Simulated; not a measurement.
Crystal: V.

```xyz
2
Lattice="2.6043 0.0000 0.0000 -1.3021 2.2554 0.0000 0.0000 0.0000 4.7233" Properties=species:S:1:pos:R:3 pbc="T T T"
V     0.0000    1.5036    1.1808
V     1.3021    0.7518    3.5425
```

This isn't the form of V at room conditions, which is bcc.

Base run:

| Quantity | Value |
| --- | --- |
| Program | unnamed code |
| Functional | PBEsol |
| Potentials or basis | built-in PAW |
| Cutoff | 420 eV (not typed: the program's choice for these potentials) |
| k mesh | 10 × 10 × 5 |
| Occupations | fermi-dirac, width 0.05 eV |
| Spin | collinear spin, ferromagnetic start |
| Starting moments | [2.5, 2.5] μB |
| Fixed moment | 5 μB |

Its results: pressure 18.7 GPa; site moments V +2.00 μB.

Question: After a change of settings the same cell gave: pressure 57.9 GPa; site moments V +3.09 μB. Which change was it?
A. fixed moment from 5 μB to 2 μB; moments at the start from [2.5, 2.5] to [1.0, 1.0]
B. fixed moment from 5 μB to 8 μB; moments at the start from [2.5, 2.5] to [4.0, 4.0]
C. fixed moment from 5 μB to 1 μB; moments at the start from [2.5, 2.5] to [0.5, 0.5]
D. fixed moment from 5 μB to 4 μB; moments at the start from [2.5, 2.5] to [2.0, 2.0]

Answer: B.

Caveats: the total moment is fixed, so each spin has its own Fermi level; the PAW data sets come from PBE, with cores solved anew for the run's functional, which leaves a small shift of forces and pressure; the thresholds are loose for stress; the pressure on the cell as given is tens of GPa (some runs).

Run times: 7 timed runs behind this (PBEsol single point; inputs of 2 atoms) took 1.6 to 2.7 s of wall time each (median 1.9 s), on 2 threads of Arm Neoverse V1. Launch command: `dft run input.yaml --threads 2 --pin off --max-ram 5632MiB --backend cpu --events-out ev --progress --plain --runs-dir out`. The hosts were shared with other jobs. The program was a development build.
